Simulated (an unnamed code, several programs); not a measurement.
CaMoO4 (from a published structure), relaxed with r2SCAN in the unnamed code (plane waves, PAW): it is tetragonal, I4_1/a (No. 88); a = 5.226 Å, c = 11.381 Å in the conventional setting, 12.95 Å³ an atom. Ca has 8 O at 2.44–2.47 Å; Mo has 4 O at 1.78 Å; O has 1 Mo at 1.78 Å and 2 Ca at 2.44–2.47 Å. The cell was then scaled with its shape and fractional coordinates held, which makes it stiffer than a relaxed compression. No spin polarisation; the structure comes from an open crystallographic database, the properties from the calculation.

```tsv
V (Å³/atom)	E (meV/atom)
12.174	29.67
12.563	7.02
12.952	0.00
13.729	24.07
```

(1) Pass a cubic E = c₀ + c₁u + c₂u² + c₃u³, with u = V − 12.854 Å³, through these points.

(2) Where is the minimum, and what bulk modulus follows?

(3) Predict the energy and the pressure at the withheld volume, 13.340 Å³.

Answers

(1) c₀ = 0.42, c₁ = -8.713, c₂ = 46.255, c₃ = -6.1738 (meV and Å³).

(2) dE/du = 0 at u = +0.096, so V₀ = 12.95 Å³. B = V₀ d²E/dV² = 12.95 × (2c₂ + 6c₃u) = 12.95 × 88.954 = 1152 meV/Å³, and 1 meV/Å³ is 0.16022 GPa: 185 GPa. A third-order Birch-Murnaghan fit to all five points gives 12.95 Å³ and 183 GPa.

(3) With u = +0.486: E ≈ 6.40 meV and P = −dE/dV ≈ -5.11 GPa. The run gives 6.33 meV and, from its stress, -5.09 GPa.

Timing: 5 of the runs behind this (r2SCAN single point; inputs of 12 atoms) took 21 to 25 s of wall time each (median 22 s), on 2 threads of Arm Neoverse V1. Launch command: `dft run input.yaml --threads 2 --pin off --max-ram 3686MiB --backend cpu --events-out ev --progress --plain --runs-dir out`. The hosts were shared, so the times are rough. The unnamed code was a development build.
